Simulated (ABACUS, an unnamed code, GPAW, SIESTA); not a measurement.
## SiC: bulk modulus by level of theory

**What was measured.** The bulk modulus of SiC (Moissanite 3C) (F-43m) is reported as 228 GPa at 300 K (arxiv:1808.08201). The runs below try to reproduce it.

```cif
data_structure
_symmetry_space_group_name_H-M 'F-43m'
_symmetry_Int_Tables_number 216
_cell_length_a 4.3580
_cell_length_b 4.3580
_cell_length_c 4.3580
_cell_angle_alpha 90.000
_cell_angle_beta 90.000
_cell_angle_gamma 90.000
_cell_volume 82.77
loop_
_atom_site_label
_atom_site_type_symbol
_atom_site_symmetry_multiplicity
_atom_site_Wyckoff_symbol
_atom_site_fract_x
_atom_site_fract_y
_atom_site_fract_z
_atom_site_occupancy
Si1 Si 4 a 0.00000 0.00000 0.00000 1
C1 C 4 c 0.25000 0.25000 0.25000 1
```

```tsv
rung	level	program and potentials	cutoff (eV)	k mesh	smearing	core time	chip	bulk modulus (GPa)	miss	notes
GGA + dispersion	revPBE+D4	GPAW, the program's PAW data sets (release 1.2.1) made for this functional	800	10 × 10 × 10	fermi-dirac 0.05	-	AMD EPYC 9R45 Zen 5	221.8	-2.7 %	-
GGA + dispersion	BP86+D4	GPAW, PAW data sets generated for this functional	800	10 × 10 × 10	fermi-dirac 0.05	-	Intel Xeon 6975P-C Granite Rapids	219.7	-3.6 %	-
GGA + dispersion	revPBE+D3(zero damping)	GPAW, the program's PAW data sets (release 1.2.1) made for this functional	800	10 × 10 × 10	fermi-dirac 0.05	-	Intel Xeon Platinum 8488C Sapphire Rapids	217.8	-4.5 %	-
GGA	PBEsol	unnamed code, all-electron LAPW, scalar-relativistic	-	10 × 10 × 10	fermi-dirac 0.05	61 s	Arm Neoverse V2	221.1	-3.0 %	-
GGA + dispersion	PBE+D3(BJ)	GPAW, GPAW PAW data sets (gpaw-data 1.2.1)	800	10 × 10 × 10	fermi-dirac 0.05	-	AMD EPYC 7B13 Zen 3	220.6	-3.2 %	-
GGA	PBE	ABACUS, PseudoDojo NC SR 0.4.1 PBE standard, plane waves	1116	10 × 10 × 10	fermi-dirac 0.05	-	Intel Xeon Platinum 8488C Sapphire Rapids	211.6	-7.2 %	-
GGA	PBEsol	SIESTA, files PseudoDojo sr-pbesol-0.4.1-standard, DZP (energy shift 0.003 Ry)	-	10 × 10 × 10	fermi-dirac 0.05	-	Arm Neoverse V2	219.7	-3.6 %	atomic basis
```

Times are single runs on shared hosts, so they are rough; meshes, cutoffs and the tasks' sizes weigh on the time. Task: equation of state. All rows: no spin polarisation. Smearing widths are in eV. The cell comes from a database and isn't always the measured one. Meshes are those of the run's cell of 2 atoms unless a note names another. Misses use the values as printed. Runs on faulty files, with rough fits or with known faults for this quantity aren't shown. No row holds spin-orbit coupling.

By rung: GGA + dispersion 217.8 to 221.8; GGA 211.6 to 221.1; GGA in atomic bases 219.7 (GPa). Measured: 228 GPa at 300 K (arxiv:1808.08201). Closest, coarse meshes and atomic bases left aside, is revPBE+D4 (-2.7 %), and PBE misses by -7.2 % on plain settings. The runs are for a static lattice, while measurements hold temperature and zero-point motion.
